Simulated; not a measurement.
**How far is PAW off for EuZn?**

```
Eu Zn
1.0
     3.80800    0.00000    0.00000
     0.00000    3.80800    0.00000
     0.00000    0.00000    3.80800
Eu Zn
1 1
Cartesian
  0.0000 0.0000 0.0000
  1.9040 1.9040 1.9040
```

Atoms are numbered in the order listed.

The cell is COD entry 1524569, as deposited and not checked against the literature; nothing was relaxed.

Where the f shell is localised, expect the real compound to differ from this run without U.

The magnetic state is the one reached from the start moments; no search over orders was made, so it needn't be the ground state.

Spin–orbit coupling is left out, though it moves levels of the heavy atoms by tenths of an eV or more.

Levels of theory: DFT, PBE, PAW with the program's default frozen-core files, scalar-relativistic; DFT, PBE, all-electron PAW with datasets made for the crystal, scalar-relativistic; DFT, PBE, all-electron LAPW, scalar-relativistic.

For PAW: a Γ-centred 10×10×10 k mesh, Fermi–Dirac smearing of 0.05 eV, cutoff 420 eV, spin-polarised from start moments Eu1 7 μB. The crystal-made all-electron datasets (AE datasets) take a cutoff of 260 eV at this cell. LAPW targets a basis error of 1 meV/atom. The runs share mesh, smearing and spin set-up. Plane-wave (PAW) pressures include the program's estimate of the Pulay term.

Stress and pressure are positive in compression.

Levels count from the Fermi level.

```tsv
quantity	PAW	AE datasets	LAPW
pressure (GPa)	?	-1.44	-1.44
moment of the cell (μB)	7.009	7.009	7.009
highest filled spin-up level at R (eV)	-0.285	-0.286	-0.287
lowest empty spin-up level at R (eV)	?	0.221	0.221
highest filled spin-up level at M (eV)	-0.270	-0.272	-0.272
lowest empty spin-up level at M (eV)	0.386	0.387	0.387
highest filled spin-up level at X (eV)	-0.275	-0.278	-0.277
lowest empty spin-up level at X (eV)	?	0.859	0.859
```

(1) What belongs in the row "lowest empty spin-up level at X (eV)", column "PAW"?

(2) Fill in "PAW" for the row "pressure (GPa)".

(3) Give the missing entry: row "lowest empty spin-up level at R (eV)", column "PAW".

## Answers

(1) 0.850.

(2) -1.51.

(3) 0.226.

Cost: 3 timed runs behind this (inputs of 2 atoms) needed 30 to 70 s of wall time each, on one thread (processor not recorded). The program was a development build.
